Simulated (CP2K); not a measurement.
# TaRu (P4/mmm) in CP2K: a series of runs, part 2 of 2

CP2K 2026.2. The steps go on from the part before.

## (3) Relaxation of cell and atoms, revPBE

taru_vcrelax.inp

```
&GLOBAL
  PROJECT taru_vcrelax
  RUN_TYPE CELL_OPT
  PRINT_LEVEL LOW
&END GLOBAL
&FORCE_EVAL
  METHOD QS
  STRESS_TENSOR ANALYTICAL
  &DFT
    BASIS_SET_FILE_NAME BASIS_MOLOPT_UZH
    POTENTIAL_FILE_NAME POTENTIAL_UZH
    &MGRID
      CUTOFF 675
      REL_CUTOFF 60
      NGRIDS 5
    &END MGRID
    &QS
      METHOD GPW
      EPS_DEFAULT 1.0E-9
      EXTRAPOLATION USE_PREV_P
    &END QS
    &KPOINTS
      SCHEME MONKHORST-PACK 7 7 6
      GAMMA_CENTERED T
    &END KPOINTS
    &SCF
      SCF_GUESS ATOMIC
      EPS_SCF 1.0E-6
      MAX_SCF 100
      ADDED_MOS 16
      CHOLESKY OFF
      EPS_EIGVAL 1.0E-7
      &DIAGONALIZATION ON
        ALGORITHM STANDARD
      &END DIAGONALIZATION
      &MIXING ON
        METHOD BROYDEN_MIXING
        ALPHA 0.4
        BETA 1.5
        NBUFFER 8
      &END MIXING
      &SMEAR ON
        METHOD FERMI_DIRAC
        ELECTRONIC_TEMPERATURE [K] 580.226
      &END SMEAR
    &END SCF
    &XC
      &XC_FUNCTIONAL
        &GGA_X_PBE_R
        &END GGA_X_PBE_R
        &GGA_C_PBE
        &END GGA_C_PBE
      &END XC_FUNCTIONAL
    &END XC
    &PRINT
      &KPOINTS ON
      &END KPOINTS
      &MULLIKEN ON
        &EACH
          CELL_OPT 0
        &END EACH
        ADD_LAST NUMERIC
      &END MULLIKEN
      &MO ON
        ENERGIES T
        OCCUPATION_NUMBERS T
        &EACH
          QS_SCF 0
          CELL_OPT 0
        &END EACH
        ADD_LAST NUMERIC
      &END MO
    &END PRINT
  &END DFT
  &SUBSYS
    &CELL
      A 3.0530000000 0.0000000000 0.0000000000
      B 0.0000000000 3.0530000000 0.0000000000
      C 0.0000000000 0.0000000000 3.3890000000
      PERIODIC XYZ
    &END CELL
    &COORD
      SCALED
      Ta  0.5000000000 0.5000000000 0.5000000000
      Ru  0.0000000000 0.0000000000 0.0000000000
    &END COORD
    &KIND Ta
      BASIS_SET TZVP-MOLOPT-PBE-GTH-q13
      POTENTIAL GTH-PBE-q13
    &END KIND
    &KIND Ru
      BASIS_SET TZVP-MOLOPT-PBE-GTH-q16
      POTENTIAL GTH-PBE-q16
    &END KIND
    &PRINT
      &ATOMIC_COORDINATES ON
      &END ATOMIC_COORDINATES
      &CELL ON
      &END CELL
    &END PRINT
  &END SUBSYS
  &PRINT
    &FORCES ON
    &END FORCES
    &STRESS_TENSOR ON
    &END STRESS_TENSOR
  &END PRINT
&END FORCE_EVAL
&MOTION
  &CELL_OPT
    OPTIMIZER BFGS
    MAX_ITER 40
    MAX_FORCE [eV*angstrom^-1] 0.05
    RMS_FORCE [eV*angstrom^-1] 0.05
    MAX_DR 1.0E-2
    RMS_DR 1.0E-2
    EXTERNAL_PRESSURE [bar] 0.0
    PRESSURE_TOLERANCE [bar] 300
    KEEP_SPACE_GROUP T
  &END CELL_OPT
  &PRINT
    &TRAJECTORY ON
    &END TRAJECTORY
    &CELL ON
    &END CELL
    &FORCES ON
    &END FORCES
    &STRESS ON
    &END STRESS
    &RESTART OFF
    &END RESTART
    &RESTART_HISTORY OFF
    &END RESTART_HISTORY
  &END PRINT
&END MOTION
```

Potentials or basis: POTENTIAL_UZH Ta GTH-PBE-q13, Ru GTH-PBE-q16; TZVP-MOLOPT-PBE-GTH basis.

Command:

```bash
$ OMP_NUM_THREADS=1 cp2k.psmp -i taru_vcrelax.inp -o taru_vcrelax.out
```

taru_vcrelax.out:

```text

 CP2K| version string:                                       CP2K version 2026.2
 CP2K| Input file name                                          taru_vcrelax.inp

 GLOBAL| Force Environment number                                              1
 GLOBAL| Basis set file name                                    BASIS_MOLOPT_UZH
 GLOBAL| Potential file name                                       POTENTIAL_UZH
 GLOBAL| MM Potential file name                                     MM_POTENTIAL
 GLOBAL| Coordinate file name                                      __STD_INPUT__
 GLOBAL| Method name                                                        CP2K
 GLOBAL| Project name                                               taru_vcrelax
 GLOBAL| Run type                                                       CELL_OPT
 GLOBAL| FFT library                                                       FFTW3
 GLOBAL| Diagonalization library                                       ScaLAPACK
[... 7 lines left out ...]
 GLOBAL| CPU model name                                                  UNKNOWN

[... 1316 lines left out ...]
 write_final_structure: Done!

                    Reevaluating energy at the minimum

 CELL| Volume [angstrom^3]:                                            32.126565
 CELL| Vector a [angstrom]:       3.082     0.000     0.000   |a| =     3.081730
 CELL| Vector b [angstrom]:       0.000     3.082     0.000   |b| =     3.081730
 CELL| Vector c [angstrom]:       0.000     0.000     3.383   |c| =     3.382790
 CELL| Angle (b,c), alpha [degree]:                                    90.000000
 CELL| Angle (a,c), beta  [degree]:                                    90.000000
 CELL| Angle (a,b), gamma [degree]:                                    90.000000
 CELL| Numerically orthorhombic:                                             YES
 CELL| Periodicity                                                           XYZ
[... 547 lines left out ...]
 MO|     30               1.526826              41.547060               0.000000
 MO|     31               1.597480              43.469649               0.000000
 MO| Sum:                                                              29.959284
 MO| E(Fermi):            0.588926 a.u.         16.025489 eV

 [... the levels of further k-points ...]

 !-----------------------------------------------------------------------------!
                     Mulliken Population Analysis

 #  Atom  Element  Kind  Atomic population                           Net charge
       1     Ta       1         12.763736                              0.236264
       2     Ru       2         16.236264                             -0.236264
 # Total charge                             29.000000                 -0.000000

 !-----------------------------------------------------------------------------!

 ENERGY| Total FORCE_EVAL ( QS ) energy [hartree]           -152.435822018278941
```

Hardware: 1 thread of Arm Neoverse V2, shared host.

What came out:

- Free energy: -4147.9897 eV
- Relaxed volume: 16.06 Å³/atom
- Relaxed cell: a = 3.082 Å, b = 3.082 Å, c = 3.383 Å, α = 90.00°, β = 90.00°, γ = 90.00°
- Space group after relaxing (to 0.05 Å): P4/mmm (No. 123)
- Energy gained by relaxing: 4.5 meV/atom
- Ionic steps: 10
- Pressure after relaxing: 0.0 GPa
- Band gap on the k mesh: none (metal or under the smearing width)
- Mulliken charges: Ta +0.24; Ru -0.24 e

The path:
```tsv
step	energy change (eV)	largest force (eV/Å)	volume (Å³)
1	0.0000	0.0000	31.59
2	-0.0024	0.0000	31.67
3	-0.0083	0.0000	32.14
4	-0.0084	0.0000	32.16
5	-0.0085	0.0000	32.19
6	-0.0087	0.0000	32.19
7	-0.0089	0.0000	32.17
8	-0.0089	0.0000	32.14
9	-0.0089	0.0000	32.13
10	-0.0089	0.0000	32.13
```

Final structure:
```
CELL_PARAMETERS angstrom
3.08173 0.00000 0.00000
0.00000 3.08173 0.00000
0.00000 0.00000 3.38279
ATOMIC_POSITIONS crystal
Ta 0.50000 0.50000 0.50000
Ru 0.00000 0.00000 0.00000
```

Caveat: Mulliken charges move with the basis; the potentials were made for another functional, which shifts forces and pressure; the basis of atomic orbitals isn't converged, which shifts pressures, moduli and gaps.
